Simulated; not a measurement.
## Relativity in YSb

```
Y Sb
1.0
     0.00000    3.10579    3.10579
     3.10579    0.00000    3.10579
     3.10579    3.10579    0.00000
Y Sb
1 1
Direct
  0.50000 0.50000 0.50000
  0.00000 0.00000 0.00000
```

Atom numbers follow the list: Y1, Sb2.

Structure from Materials Project entry mp-215 (possibly hypothetical), not relaxed further.

One fixed cell is solved with PBE by LAPW (all electrons) under different relativistic treatments. Pressure is positive in compression.

Numerical set-up: a Γ-centred 10×10×10 k mesh, Fermi–Dirac smearing of 0.05 eV, basis error target 0.25 meV/atom, no spin polarisation.

```tsv
setting	P (GPa)
scalar-relativistic	-0.21
non-relativistic	0.70
with spin–orbit coupling	-0.26
scalar-relativistic, inner shells corrected to Dirac	-0.20
```

Time and hardware: 4 timed runs behind this (inputs of 2 atoms) needed 14 s to 3.2 min of wall time each, on one thread (processor not recorded). The program was a development build.
